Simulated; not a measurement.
## Field gradients at the nuclei in Sn2S3

The cell is a structure deposited in the COD.

Space group Pnma (No. 62); a = 8.8640, b = 3.7470, c = 14.0200 Å.

```
site  Wyckoff  site symmetry       x       y       z
 Sn1       4c            .m.  0.1656  0.2500  0.9482
 Sn5       4c            .m.  0.4852  0.7500  0.8304
  S9       4c            .m.  0.2861  0.2500  0.7872
 S13       4c            .m.  0.9789  0.7500  0.8944
 S17       4c            .m.  0.3394  0.7500  0.0028
```

One atom of each set is listed.

All values are calculated (DFT, PBE, plane waves and PAW (field gradients read without the response of the frozen cores, which leaves them typically 4 to 6 % off), scalar-relativistic, 420 eV cutoff, Γ-centred 4×9×3 k-points, Fermi–Dirac smearing 0.05 eV), not measured.

V_zz is the principal component of the electric field gradient with the largest magnitude, η = (V_xx − V_yy)/V_zz and C_Q = eQV_zz/h.

33S: I = 3/2, Q = -69.40 mb. Q values from Pyykkö, Mol. Phys. 116, 1328 (2018).

```csv
site,atoms,first shell,"V_xx, V_yy, V_zz (10²¹ V/m²)",η,C_Q (MHz)
Sn1,4,6 S at 2.50–2.61 Å,"0.78, 3.11, -3.89",0.60,–
Sn5,4,3 S at 2.64–2.74 Å; also 1 S at 3.15 Å,"1.96, 10.19, -12.15",0.68,–
S9,4,3 Sn at 2.50–2.64 Å,"-2.07, -3.27, 5.34",0.22,-8.96
S13,4,3 Sn at 2.55–2.61 Å; also 1 Sn at 3.15 Å,"1.13, 3.35, -4.48",0.50,7.52
S17,4,3 Sn at 2.54–2.74 Å,"-0.084, -5.32, 5.40",0.97,-9.06
```

At Sn5 V_zz stands upright on the plane through its three neighbours (within 7°).

Sn has no stable isotope with a ground-state quadrupole moment in the table, so no C_Q is given.

The largest force is 0.4 eV/Å, so the atoms aren't at the calculated equilibrium and relaxing them would move these values. Without spin–orbit coupling (the program notes it for Sn) the gradients can shift by some per cent, and by up to a factor of two, as the program warns. Where η is near 1 the sign of V_zz means little.

Hardware: 1 thread of Intel Xeon Platinum 8488C (Sapphire Rapids) (x86_64; 16 cores open to the job, memory cap 3.0 GiB, no GPU), a shared host with a load of 0.1 a core. Wall time 87 s, CPU time 87 s, peak memory 1.4 GiB.
